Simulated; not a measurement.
Runs of the program on Ca. It takes space group Im-3m (No. 229, cubic). The conventional cell has a = 4.480 Å, b = 4.480 Å, c = 4.480 Å, α = 90.00°, β = 90.00°, γ = 90.00°. Ca (site symmetry m-3m) has 8 Ca at 3.88 Å as nearest neighbours. This isn't the form of Ca at room conditions, which is fcc.

| task | level | cell | cutoff (eV) | smearing | gap on the mesh (eV) | pressure (GPa) | relaxed volume (Å³/atom) |
| --- | --- | --- | --- | --- | --- | --- | --- |
| relaxation of cell and atoms | BLYP+D3(BJ) | relaxed | - | fermi-dirac 0.05 eV | - | 0.0 | 36.95 |
| relaxation of cell and atoms | BLYP | relaxed | - | fermi-dirac 0.05 eV | - | 0.0 | (a) |
| single point | LDA | cell strained at random at fixed volume | 89 | gaussian 0.02 eV | none | -2.5 | - |
| relaxation of cell and atoms | LDA | relaxed | - | fermi-dirac 0.05 eV | - | 0.0 | 37.52 |
| single point | LDA | cell strained at random at fixed volume | 89 | gaussian 0.05 eV | none | -2.5 | - |
| single point | LDA | as given | 84 | gaussian 0.02 eV | none | -2.4 | - |
| single point | LDA | as given | 84 | gaussian 0.05 eV | none | -2.5 | - |
| relaxation of cell and atoms | PBEsol | relaxed | - | fermi-dirac 0.05 eV | - | 0.0 | (b) |
| relaxation of cell and atoms | BLYP+D4 | relaxed | - | fermi-dirac 0.05 eV | - | 0.0 | 40.02 |

Alike in all rows: potentials or basis all-electron LAPW, scalar-relativistic; no spin polarisation; k mesh 8 × 8 × 8; basis error allowed 0.001 eV/atom.

Question: Estimate the missing entries.

Answer: (a) 42.12; (b) 40.40.

Caveats: the cell was measured hot, at 740 K (some runs); the volume moved by over 15 % (some runs).

A k mesh can miss the band edges.

A gap of «none» marks a metal or a gap under the smearing width.

Not every run made on this cell is shown here.

Wall-clock times: PBEsol cell relaxation, 3.4 s; LDA cell relaxation, 3.9 s; BLYP cell relaxation, 3.9 s; BLYP+D3(BJ) cell relaxation, 5.4 s; LDA single point (4 runs), 1.6 to 25 s each; BLYP+D4 cell relaxation, 18 s. They ran on one thread of various Arm Neoverse and Intel Xeon processors. Launch command: `dft run input.yaml --threads 1 --pin off --max-ram 3072MiB --backend cpu --events-out ev --progress --plain --runs-dir out`. The times give a sense of scale, and aren't a controlled comparison. The hosts were shared with other jobs. The program was a development build.
